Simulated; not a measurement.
Crystal: B2Ru.

```
Ru B
1.0
     2.86500    0.00000    0.00000
     0.00000    4.64500    0.00000
     0.00000    0.00000    4.04500
Ru B
2 4
Direct
  0.50000 0.50000 0.15080
  0.00000 0.00000 0.84920
  0.50000 0.69100 0.63900
  0.50000 0.30900 0.63900
  0.00000 0.19100 0.36100
  0.00000 0.80900 0.36100
```

Base run:

| Property | Result |
| --- | --- |
| Program | unnamed code |
| Functional | LDA |
| Potentials or basis | built-in PAW |
| Cutoff | 420 eV (not typed: the program's choice for these potentials) |
| k mesh | 9 × 6 × 7 |
| Occupations | fermi-dirac, width 0.05 eV |
| Spin | no spin polarisation |

Its results: band gap on the k mesh none (metal or under the smearing width); pressure -10.5 GPa; largest force 0.460 eV/Å.

Task: The run is repeated on the same cell with these changes: functional from LDA to PBEsol. What comes out?

Result: Band gap on the k mesh none (metal or under the smearing width); pressure -4.7 GPa; largest force 0.487 eV/Å.

PBEsol binds less tightly than LDA, so the same cell stands under more pressure.

Caveats: the PAW data sets come from PBE, with cores solved anew for the run's functional, which leaves a small shift of forces and pressure.

Wall-clock times with 6 atoms in the input: PBEsol band structure, 31 s; LDA band structure, 35 s. They ran on 2 threads of Intel Xeon at 2.5 GHz (Skylake/Cascade Lake). This isn't a like-for-like benchmark. The hosts were shared, and the program was a development build.
